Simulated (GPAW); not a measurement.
# TaC (Fm-3m) in GPAW: convergence with plane-wave cutoff (eV)

Aim: find how far plane-wave cutoff (eV) must go before the results for TaC settle, at revPBE+D3. This setting moves, with any that are tied to it; all else stays.

All numbers are computed with GPAW 26.7.0; they aren't measurements. Logs are shortened: lines on timing, memory, paths and dates and some standing lists are left out, and cuts for length are marked. The log counts tension as positive stress, the text compression.

**1. Starting point**

Symmetry: Fm-3m, No. 225, cubic system. The conventional cell has a = 4.446 Å, b = 4.446 Å, c = 4.446 Å, α = 90.00°, β = 90.00°, γ = 90.00°. Ta (site symmetry m-3m) has 6 C at 2.22 Å as nearest neighbours. C (site symmetry m-3m) is surrounded by 6 Ta at 2.22 Å.

**2. With plane-wave cutoff (eV) 320**

Contents of run.py:

```python
import json
import numpy as np
import spglib
from ase import Atoms
from ase.calculators.mixing import SumCalculator
from ase.constraints import FixSymmetry
from ase.io import write
from ase.optimize import BFGS
from ase.stress import full_3x3_to_voigt_6_stress, voigt_6_to_full_3x3_strain, voigt_6_to_full_3x3_stress
from ase.units import GPa
from dftd3.ase import DFTD3
from gpaw import GPAW, PW

atoms = Atoms(['Ta', 'C'],
              cell=[[0.0, 2.223, 2.223],
                    [2.223, 0.0, 2.223],
                    [2.223, 2.223, 0.0]],
              scaled_positions=[[0.0, 0.0, 0.0],
                                [0.5, 0.5, 0.5]],
              pbc=True)

calc = GPAW(mode=PW(320),
            xc='revPBE',
            kpts={'size': (7, 7, 7), 'gamma': True},
            occupations={'name': 'fermi-dirac', 'width': 0.05},
            nbands=19,
            convergence={'density': 1e-06, 'eigenstates': 1e-09},
            maxiter=150,
            symmetry={'tolerance': 0.001},
            txt='gpaw.txt')
atoms.calc = SumCalculator([calc, DFTD3(method='revpbe', damping='d3zero')])
atoms.set_constraint(FixSymmetry(atoms))
BFGS(atoms, trajectory='relax.traj', logfile='-').run(fmax=0.005, steps=40)
atoms.set_constraint()
energy = atoms.get_potential_energy()
forces = atoms.get_forces()
stress = atoms.get_stress()
calc.write('gs.gpw')
write('result.traj', atoms)
print('Cell:', atoms.cell.cellpar().round(4))
print(atoms.get_scaled_positions().round(5))

gpts = tuple(int(n) for n in calc.get_number_of_grid_points())
cell = atoms.cell[:].T
dataset = spglib.get_symmetry((atoms.cell[:], atoms.get_scaled_positions(), atoms.numbers), symprec=1e-4)
rotations = [cell @ w @ np.linalg.inv(cell) for w in dataset['rotations']]
strains, clamped, relaxed = [], [], []
for v in [0, 3]:
    for e in (-0.005, 0.005):
        voigt = np.zeros(6)
        voigt[v] = e
        F = voigt_6_to_full_3x3_strain(voigt)
        a = atoms.copy()
        a.set_cell(atoms.cell[:] @ F, scale_atoms=True)
        c = GPAW(mode=PW(320),
                 xc='revPBE',
                 kpts={'size': (7, 7, 7), 'gamma': True},
                 occupations={'name': 'fermi-dirac', 'width': 0.05},
                 nbands=19,
                 convergence={'density': 1e-06, 'eigenstates': 1e-09},
                 maxiter=150,
                 symmetry={'tolerance': 0.001},
                 gpts=gpts,
                 txt=f'strain-{v}{e:+.3f}.txt')
        a.calc = SumCalculator([c, DFTD3(method='revpbe', damping='d3zero')])
        s0 = s1 = a.get_stress() - stress
        BFGS(a, logfile=None).run(fmax=0.003, steps=25)
        s1 = a.get_stress() - stress
        print(v, e, 'clamped', (s0 / GPa).round(3), 'relaxed', (s1 / GPa).round(3), flush=True)
        for R in rotations:  # images under the point group
            eps = R @ (F - np.eye(3)) @ R.T
            strains.append(full_3x3_to_voigt_6_stress(eps) * [1, 1, 1, 2, 2, 2])
            for s, rows in ((s0, clamped), (s1, relaxed)):
                rows.append(full_3x3_to_voigt_6_stress(R @ voigt_6_to_full_3x3_stress(s) @ R.T))

C0, C = (np.linalg.lstsq(np.array(strains), np.array(s), rcond=None)[0].T / GPa for s in (clamped, relaxed))
print('Clamped-ion Cij (GPa):')
print(C0.round(1))
print('Relaxed-ion Cij (GPa):')
print(C.round(1))
json.dump({'clamped': C0.tolist(), 'relaxed': C.tolist()}, open('elastic.json', 'w'))
```

Potentials or basis: the program's PAW data sets (release 1.2.1) made for this functional, pw.

Started as:

```sh
> OMP_NUM_THREADS=1 python run.py
```

It took 39 s on 1 thread of Arm Neoverse V1, shared host; peak memory 0.17 GiB.

Results:

```
Free energy                                  : -20.1828 eV
Pressure after relaxing                      : -12.5 GPa
Band gap on the k mesh                       : none (metal or under the smearing width)
Elastic constants C11, C12, C44              : 805, 87, 160 GPa
Voigt bulk modulus                           : 326 GPa
Bulk modulus (Hill)                          : 326 GPa
Shear modulus (Hill)                         : 222 GPa
Young's modulus                              : 544 GPa
Poisson's ratio (from the elastic constants) : 0.22
Dispersion energy per atom                   : -0.600 eV
```

**3. With plane-wave cutoff (eV) 400**

Changes to run.py since step 2:

```diff
@@ -21,3 +21,3 @@
 
-calc = GPAW(mode=PW(320),
+calc = GPAW(mode=PW(400),
             xc='revPBE',
@@ -54,3 +54,3 @@
         a.set_cell(atoms.cell[:] @ F, scale_atoms=True)
-        c = GPAW(mode=PW(320),
+        c = GPAW(mode=PW(400),
                  xc='revPBE',
```

Potentials or basis: the program's PAW data sets (release 1.2.1) made for this functional, pw.

Started as:

```sh
> OMP_NUM_THREADS=1 python run.py
```

Run time: 44 s. Hardware: 1 thread of Arm Neoverse V1, shared host; peak memory 0.18 GiB.

What came out:

```
Free energy                                  : -20.5559 eV
Pressure after relaxing                      : -3.5 GPa
Band gap on the k mesh                       : none (metal or under the smearing width)
Elastic constants C11, C12, C44              : 814, 99, 157 GPa
Voigt bulk modulus                           : 337 GPa
Bulk modulus (Hill)                          : 337 GPa
Shear modulus (Hill)                         : 220 GPa
Young's modulus                              : 542 GPa
Poisson's ratio (from the elastic constants) : 0.23
Dispersion energy per atom                   : -0.600 eV
```

**4. With plane-wave cutoff (eV) 500**

Changes to run.py since step 3:

```diff
@@ -21,3 +21,3 @@
 
-calc = GPAW(mode=PW(400),
+calc = GPAW(mode=PW(500),
             xc='revPBE',
@@ -54,3 +54,3 @@
         a.set_cell(atoms.cell[:] @ F, scale_atoms=True)
-        c = GPAW(mode=PW(400),
+        c = GPAW(mode=PW(500),
                  xc='revPBE',
```

Started as:

```sh
> OMP_NUM_THREADS=1 python run.py
```

Wall time 79 s (1 thread of Arm Neoverse V1, shared host); peak memory 0.2 GiB.

What came out:

| Item | Value |
| --- | --- |
| Free energy | -20.6382 eV |
| Pressure after relaxing | -0.2 GPa |
| Band gap on the k mesh | none (metal or under the smearing width) |
| Elastic constants C11, C12, C44 | 820, 102, 159 GPa |
| Voigt bulk modulus | 341 GPa |
| Bulk modulus (Hill) | 341 GPa |
| Shear modulus (Hill) | 222 GPa |
| Young's modulus | 546 GPa |
| Poisson's ratio (from the elastic constants) | 0.23 |
| Dispersion energy per atom | -0.600 eV |

**5. With plane-wave cutoff (eV) 600**

Changes to run.py since step 4:

```diff
@@ -21,3 +21,3 @@
 
-calc = GPAW(mode=PW(500),
+calc = GPAW(mode=PW(600),
             xc='revPBE',
@@ -54,3 +54,3 @@
         a.set_cell(atoms.cell[:] @ F, scale_atoms=True)
-        c = GPAW(mode=PW(500),
+        c = GPAW(mode=PW(600),
                  xc='revPBE',
```

Started as:

```sh
> OMP_NUM_THREADS=1 python run.py
```

It took 81 s on 1 thread of Arm Neoverse V1, shared host; peak memory 0.22 GiB.

It converged, with:

```
Free energy                                  : -20.6439 eV
Pressure after relaxing                      : 0.2 GPa
Band gap on the k mesh                       : none (metal or under the smearing width)
Elastic constants C11, C12, C44              : 820, 103, 159 GPa
Voigt bulk modulus                           : 342 GPa
Bulk modulus (Hill)                          : 342 GPa
Shear modulus (Hill)                         : 221 GPa
Young's modulus                              : 546 GPa
Poisson's ratio (from the elastic constants) : 0.23
Dispersion energy per atom                   : -0.600 eV
```

**6. With plane-wave cutoff (eV) 700**

Changes to run.py since step 5:

```diff
@@ -21,3 +21,3 @@
 
-calc = GPAW(mode=PW(600),
+calc = GPAW(mode=PW(700),
             xc='revPBE',
@@ -54,3 +54,3 @@
         a.set_cell(atoms.cell[:] @ F, scale_atoms=True)
-        c = GPAW(mode=PW(600),
+        c = GPAW(mode=PW(700),
                  xc='revPBE',
```

Potentials or basis: the program's PAW data sets (release 1.2.1) made for this functional, pw.

Started as:

```sh
> OMP_NUM_THREADS=1 python run.py
```

Run time: 74 s. Hardware: 1 thread of Arm Neoverse V1, shared host; peak memory 0.23 GiB.

It converged, with:

| Item | Value |
| --- | --- |
| Free energy | -20.6473 eV |
| Pressure after relaxing | 0.1 GPa |
| Band gap on the k mesh | none (metal or under the smearing width) |
| Elastic constants C11, C12, C44 | 820, 103, 159 GPa |
| Voigt bulk modulus | 342 GPa |
| Bulk modulus (Hill) | 342 GPa |
| Shear modulus (Hill) | 221 GPa |
| Young's modulus | 546 GPa |
| Poisson's ratio (from the elastic constants) | 0.23 |
| Dispersion energy per atom | -0.600 eV |

**7. With plane-wave cutoff (eV) 800**

Changes to run.py since step 6:

```diff
@@ -21,3 +21,3 @@
 
-calc = GPAW(mode=PW(700),
+calc = GPAW(mode=PW(800),
             xc='revPBE',
@@ -54,3 +54,3 @@
         a.set_cell(atoms.cell[:] @ F, scale_atoms=True)
-        c = GPAW(mode=PW(700),
+        c = GPAW(mode=PW(800),
                  xc='revPBE',
```

Started as:

```sh
> OMP_NUM_THREADS=1 python run.py
```

Run time: 2 min. Hardware: 1 thread of Arm Neoverse V1, shared host; peak memory 0.27 GiB.

Results (log left out):

```
Free energy                                  : -20.6527 eV
Pressure after relaxing                      : 0.0 GPa
Band gap on the k mesh                       : none (metal or under the smearing width)
Elastic constants C11, C12, C44              : 820, 103, 159 GPa
Voigt bulk modulus                           : 342 GPa
Bulk modulus (Hill)                          : 342 GPa
Shear modulus (Hill)                         : 221 GPa
Young's modulus                              : 546 GPa
Poisson's ratio (from the elastic constants) : 0.23
Dispersion energy per atom                   : -0.600 eV
```

**8. With plane-wave cutoff (eV) 960**

Changes to run.py since step 7:

```diff
@@ -21,3 +21,3 @@
 
-calc = GPAW(mode=PW(800),
+calc = GPAW(mode=PW(960),
             xc='revPBE',
@@ -54,3 +54,3 @@
         a.set_cell(atoms.cell[:] @ F, scale_atoms=True)
-        c = GPAW(mode=PW(800),
+        c = GPAW(mode=PW(960),
                  xc='revPBE',
```

Potentials or basis: the program's PAW data sets (release 1.2.1) made for this functional, pw.

Started as:

```sh
> OMP_NUM_THREADS=1 python run.py
```

gpaw.txt:

```text
__  _  _
 | _ |_)|_||  |
 |__||  | ||/\| - 26.7.0

Input parameters:
  mode=PW(ecut=960.0),
  convergence={'density': 1e-06, 'eigenstates': 1e-09},
  kpts=MonkhorstPack(size=(7, 7, 7), gamma=True),
  maxiter=150,
  nbands=19,
  occupations=Occupations(name='fermi-dirac', width=0.05),
  symmetry=Symmetry(tolerance=0.001),
  xc=XC(name='revPBE')

Diagonalizing LCAO Hamiltonian
Converting LCAO to pw mode

              C

       Ta

Atoms  # Å, Bohr magnetons
|   | symbol |        x |        y |        z |    initial magnetic moments |
|---|--------|----------|----------|----------|-----------------------------|
| 0 |     Ta | 0.000000 | 0.000000 | 0.000000 | ( 0.0000,  0.0000,  0.0000) |
| 1 |      C | 2.223000 | 2.223000 | 2.223000 | ( 0.0000,  0.0000,  0.0000) |

Unit cell  # Å
| periodic |        x |        y |        z |  lengths |    angles |
|----------|----------|----------|----------|----------|-----------|
|      yes | 0.000000 | 2.223000 | 2.223000 | 3.143797 | 60.000000 |
|      yes | 2.223000 | 0.000000 | 2.223000 | 3.143797 | 60.000000 |
|      yes | 2.223000 | 2.223000 | 0.000000 | 3.143797 | 60.000000 |

Number of symmetries: 48
Symmetry operations  # r_c * U_cc + t_c -> r_c
|    | kind |            matrix            |
|----|------|------------------------------|
|  0 |  σ   |  1, 0, 0,  1, 0,-1,  1,-1, 0 |
|  1 |  C2  |  1, 0, 0,  1,-1, 0,  1, 0,-1 |
|  2 |  E   |  1, 0, 0,  0, 1, 0,  0, 0, 1 |
|  3 |  σ   |  1, 0, 0,  0, 0, 1,  0, 1, 0 |
|  4 |  C4  |  1, 0,-1,  1, 0, 0,  1,-1, 0 |
|  5 |  S6  |  1, 0,-1,  1,-1, 0,  1, 0, 0 |
|  6 |  σ   |  1, 0,-1,  0, 1,-1,  0, 0,-1 |
|  7 |  C3  |  1, 0,-1,  0, 0,-1,  0, 1,-1 |
|  8 |  S6  |  1,-1, 0,  1, 0, 0,  1, 0,-1 |
|  9 |  C4  |  1,-1, 0,  1, 0,-1,  1, 0, 0 |
| 10 |  C3  |  1,-1, 0,  0,-1, 1,  0,-1, 0 |
| 11 |  σ   |  1,-1, 0,  0,-1, 0,  0,-1, 1 |
| 12 |  σ   |  0, 1, 0,  1, 0, 0,  0, 0, 1 |
| 13 |  C4  |  0, 1, 0,  0, 1,-1, -1, 1, 0 |
| 14 |  C3  |  0, 1, 0,  0, 0, 1,  1, 0, 0 |
| 15 |  S6  |  0, 1, 0, -1, 1, 0,  0, 1,-1 |
| 16 |  C2  |  0, 1,-1,  1, 0,-1,  0, 0,-1 |
| 17 |  σ   |  0, 1,-1,  0, 1, 0, -1, 1, 0 |
| 18 |  S4  |  0, 1,-1,  0, 0,-1,  1, 0,-1 |
| 19 |  C4  |  0, 1,-1, -1, 1, 0,  0, 1, 0 |
| 20 |  C3  |  0, 0, 1,  1, 0, 0,  0, 1, 0 |
| 21 |  σ   |  0, 0, 1,  0, 1, 0,  1, 0, 0 |
| 22 |  S6  |  0, 0, 1,  0,-1, 1, -1, 0, 1 |
| 23 |  C4  |  0, 0, 1, -1, 0, 1,  0,-1, 1 |
| 24 |  S4  |  0, 0,-1,  1, 0,-1,  0, 1,-1 |
| 25 |  C3  |  0, 0,-1,  0, 1,-1,  1, 0,-1 |
| 26 |  C2  |  0, 0,-1,  0,-1, 0, -1, 0, 0 |
| 27 |  S6  |  0, 0,-1, -1, 0, 0,  0,-1, 0 |
| 28 |  S4  |  0,-1, 1,  1,-1, 0,  0,-1, 0 |
| 29 |  C4  |  0,-1, 1,  0, 0, 1, -1, 0, 1 |
| 30 |  C2  |  0,-1, 1,  0,-1, 0,  1,-1, 0 |
| 31 |  σ   |  0,-1, 1, -1, 0, 1,  0, 0, 1 |
| 32 |  C3  |  0,-1, 0,  1,-1, 0,  0,-1, 1 |
| 33 |  S6  |  0,-1, 0,  0, 0,-1, -1, 0, 0 |
| 34 |  S4  |  0,-1, 0,  0,-1, 1,  1,-1, 0 |
| 35 |  C2  |  0,-1, 0, -1, 0, 0,  0, 0,-1 |
| 36 |  C2  | -1, 1, 0,  0, 1, 0,  0, 1,-1 |
| 37 |  S6  | -1, 1, 0,  0, 1,-1,  0, 1, 0 |
| 38 |  S4  | -1, 1, 0, -1, 0, 1, -1, 0, 0 |
| 39 |  C3  | -1, 1, 0, -1, 0, 0, -1, 0, 1 |
| 40 |  S6  | -1, 0, 1,  0, 0, 1,  0,-1, 1 |
| 41 |  C2  | -1, 0, 1,  0,-1, 1,  0, 0, 1 |
| 42 |  C3  | -1, 0, 1, -1, 1, 0, -1, 0, 0 |
| 43 |  S4  | -1, 0, 1, -1, 0, 0, -1, 1, 0 |
| 44 |  C2  | -1, 0, 0,  0, 0,-1,  0,-1, 0 |
| 45 |  i   | -1, 0, 0,  0,-1, 0,  0, 0,-1 |
| 46 |  σ   | -1, 0, 0, -1, 1, 0, -1, 0, 1 |
| 47 |  C2  | -1, 0, 0, -1, 0, 1, -1, 1, 0 |

BZ-sampling:
  Number of BZ points: 343
  Number of IBZ points: 20

  Monkhorst-Pack size: [7, 7, 7]
  Monkhorst-Pack shift: [0, 0, 0]

K-points  # in reciprocal-cell coordinates
|     |                                coordinates |     weight |
|-----|--------------------------------------------|------------|
|   0 | (  0.00000000,   0.00000000,   0.00000000) | 0.00291545 |
|   1 | (  0.14285714,   0.14285714,   0.00000000) | 0.01749271 |
|   2 | (  0.14285714,   0.14285714,   0.14285714) | 0.02332362 |
|   3 | (  0.28571429,   0.14285714,   0.14285714) | 0.03498542 |
|   4 | (  0.28571429,   0.28571429,   0.00000000) | 0.01749271 |
|   5 | (  0.28571429,   0.28571429,   0.14285714) | 0.06997085 |
|   6 | (  0.28571429,   0.28571429,   0.28571429) | 0.02332362 |
|   7 | (  0.42857143,  -0.28571429,  -0.28571429) | 0.03498542 |
|   8 | (  0.42857143,   0.28571429,  -0.42857143) | 0.13994169 |
|   9 | (  0.42857143,   0.28571429,  -0.28571429) | 0.06997085 |
| ... |                                            |            |
|  19 | (  0.42857143,   0.42857143,   0.42857143) | 0.02332362 |

Plane wave coefficients: 1498
Cutoff: 960.0 eV

Spin-components: 1 (collinear spins)
Bands:           19
Projectors:      11
Spin-degeneracy: 2
Datatype:        complex128

Parallelization:
  kpt:    1
  domain: 1
  band:   1

Density:
  Valence electrons: 17.0
  Components: 1
  Grid points: [24 24 24]
  Charge: 0.0  # |e|

Potential:
  Grid points: [24 24 24]

species:
  Ta:
    name:    Tantalum
    Z:       73.0
    valence: 13
    core:    60
    charge:  0.0  # [|e|]
    compensation charges:
      type: gauss
      rc: 0.42  # [Å]
      lmax: 2
    cutoffs:
      filter: 2.36  # [Å]
      core: 3.45  # [Å]
    projectors
    | kind |    occ | energy [eV] | rcut [Å] |
    |------|--------|-------------|----------|
    |   5s |  2.000 |     -72.760 |    1.365 |
    |   6s |  2.000 |      -5.377 |    1.365 |
    |   5p |  6.000 |     -39.398 |    1.349 |
    |   6p |  0.000 |      -1.371 |    1.349 |
    |   5d |  3.000 |      -3.553 |    1.307 |
    |    d |        |      23.658 |    1.307 |

    Using partial waves for Ta as LCAO basis

  C:
    name:    Carbon
    Z:       6.0
    valence: 4
    core:    2
    charge:  0.0  # [|e|]
    compensation charges:
      type: gauss
      rc: 0.20  # [Å]
      lmax: 2
    cutoffs:
      filter: 1.14  # [Å]
      core: 1.14  # [Å]
    projectors
    | kind |    occ | energy [eV] | rcut [Å] |
    |------|--------|-------------|----------|
    |   2s |  2.000 |     -13.783 |    0.635 |
    |   2p |  2.000 |      -5.237 |    0.635 |
    |    s |        |      13.429 |    0.635 |
    |    p |        |      21.974 |    0.635 |
    |    d |        |       0.000 |    0.635 |

    Using partial waves for C as LCAO basis

Reference energy: -425210.680175  # eV

eigensolver:
  PPCG
  Converge bands: occupied
  niter=2

density mixing:
  MSR1-Mixer
  Pratt-step length: 0.05
  Maximum mixing coefficient: 0.75
  Old densities: 10
  SVD Regularization: 0.005
  Good broyden scale: 1.0
  Trust region scale: 1.0
  Backstep threshold: 4.0
  History deletion threshold: 6.0
  Fourier metric: weight=20.0, sigma=0.015

occupation numbers:
  Fermi-Dirac:
    width: 0.0500  # eV

poisson solver:
  ecut: 7680.0  # eV

xc functional:
  name: revPBE with 2 nearest neighbor stencil

convergence criteria:
- Maximum integral of absolute [dens]ity change: 1e-06 electrons / valence electron
- Maximum integral of absolute [eigenst]ate change: 1e-09 eV^2 / valence electron
- Maximum [total energy] change in last 3 cyles: 0.0005 eV / valence electron
maximum number of iterations: 150

SCF iterations
|iter     | |      energy | eigst |  dens |
|---------|-|-------------|-------|-------|
|iter:   1| |  -21.437286 | +0.04 |       |
|iter:   2| |  -20.853420 | -2.56 | -0.85 |
|iter:   3| |  -19.433161 | -1.47 | -0.91 |
|iter:   4| |  -19.447447 | -3.37 | -1.70 |
|iter:   5| |  -19.457511 | -3.41 | -1.93 |
|iter:   6| |  -19.457487 | -5.67 | -3.15 |
|iter:   7| |  -19.457489c| -7.07 | -3.74 |
|iter:   8| |  -19.457489c| -7.55 | -4.27 |
|iter:   9| |  -19.457489c| -9.20c| -5.45 |
|iter:  10| |  -19.457489c| -9.79c| -5.87 |
|iter:  11| |  -19.457489c|-10.88c| -7.52c|

Converged in 11 steps
Energy contributions relative to reference atoms: (reference = -425210.680175)

Energy contributions:
  Kinetic:          21.352971
  Coulomb:         -22.098180
  Zero:             -0.118874
  External:          0.000000
  Xc:              -18.590936
  Entropy:          -0.004941
  Spinorbit:         0.000000
  ----------------------------
  Free energy:     -19.459959
  Extrapolated:    -19.457489

dipole moment: (-15.939643, -15.939643, -15.939643)  # |e|*Ang

Fermi level: 14.280
Eigenvalues  # (at kpt = [0.000, 0.000, 0.000])
| band index |      eig [eV] | occ [0-2] |
|------------|---------------|-----------|
|          0 |       -54.328 |     2.000 |
|        ... |               |           |
|          3 |       -20.790 |     2.000 |
|          4 |        -0.530 |     2.000 |
|          5 |        12.984 |     2.000 |
|          6 |        12.984 |     2.000 |
|          7 |        12.984 |     2.000 |
|          8 |        13.827 |     2.000 |
[... 8 lines left out ...]
|         17 |        38.207 |     0.000 |
|         18 |        40.939 |     0.000 |

No gap
No difference between direct/indirect transitions

Forces  # eV/Ang
|       x |        y |       z |
|---------|----------|---------|
| 0.00000 |  0.00000 | 0.00000 |  # Ta   0
| 0.00000 | -0.00000 | 0.00000 |  # C    1

Stress tensor  # eV/Ang^3
|         x |         y |         z |
|-----------|-----------|-----------|
| -0.069013 | -0.000000 | -0.000000 |
| -0.000000 | -0.069013 | -0.000000 |
| -0.000000 | -0.000000 | -0.069013 |

# Writing to gs.gpw (mode='')
```

Wall time 2.5 min (1 thread of Arm Neoverse V1, shared host); peak memory 0.29 GiB.

What came out:

- Free energy: -20.6601 eV
- Pressure after relaxing: 0.0 GPa
- Band gap on the k mesh: none (metal or under the smearing width)
- Elastic constants C11, C12, C44: 820, 103, 159 GPa
- Voigt bulk modulus: 342 GPa
- Bulk modulus (Hill): 342 GPa
- Shear modulus (Hill): 221 GPa
- Young's modulus: 546 GPa
- Poisson's ratio (from the elastic constants): 0.23
- Dispersion energy per atom: -0.600 eV

**9. Result**

```tsv
plane-wave cutoff (eV)	energy less the tightest run, at zero smearing (meV/atom)	pressure (GPa)	SCF cycles	CPU time (s)	peak memory (GiB)
320	238.68	-12.54	11	39	0.17
400	52.15	-3.55	11	44	0.18
500	11.00	-0.22	11	79	0.2
600	8.11	0.17	11	81	0.22
700	6.42	0.06	11	74	0.23
800	3.73	-0.01	11	120	0.27
960	0.00	0.04	11	150	0.29
```

Against the tightest run, the pressure stays within 0.1 GPa from 700 on. Not settled before the last step: the energy (to 1 meV/atom). The tightest run that finished is the yardstick and may itself not be fully converged.

Caveats: the density grid can change from cell to cell, which puts small steps into energies and stress; elastic constants of metals need much finer meshes, so these are rough; pairwise dispersion overbinds metals, which lowers pressure and volume.
